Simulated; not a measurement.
A run of the program:

The input input.yaml:

```yaml
crystal:
  lattice:
    - [1.50659145, 0.8698309792, 5.3990454898]
    - [-1.50659145, 0.8698309792, 5.3990454898]
    - [0.0, -1.7396619584, 5.3990454898]
  atoms:
    - { symbol: Ti, position: [0.5, 0.5, 0.5] }
    - { symbol: Na, position: [0.0, 0.0, 0.0] }
    - { symbol: O, position: [0.23619639, 0.23619639, 0.23619639] }
    - { symbol: O, position: [0.76380361, 0.76380361, 0.76380361] }
hamiltonian:
  xc: pbesol
  pseudopotentials: { kind: paw }
kpoints:
  mp_grid: { grid: [10, 10, 10] }
scf:
  occupations: { method: fermi_dirac, width: 0.05 }
output:
  forces: true
  stress: true
  eigenvalues: true
  write_density: true
  write_potential: true
  elf: true
  volumetric_format: npy
relax:
  f_tol: 0.01
  max_steps: 40
  cell: { stress_tol: 0.05, p_target: 20.0 }
```

Potentials or basis: built-in PAW.

Run with:

```sh
$ dft run input.yaml --threads 2 --pin off --max-ram 5632MiB --backend cpu --events-out ev --progress --plain --runs-dir out
```

Hardware: 2 threads of AMD EPYC 9R45 96-Core Processor (Zen 5), with other jobs on the host.

Estimate the wall time of this run.

Wall time 10 s on 2 threads of AMD EPYC 9R45 96-Core Processor (Zen 5), on a shared host, peak memory 0.51 GiB. Counts: scf iterations 54, plane waves 719, k points 116, bands 21, ion steps 8.
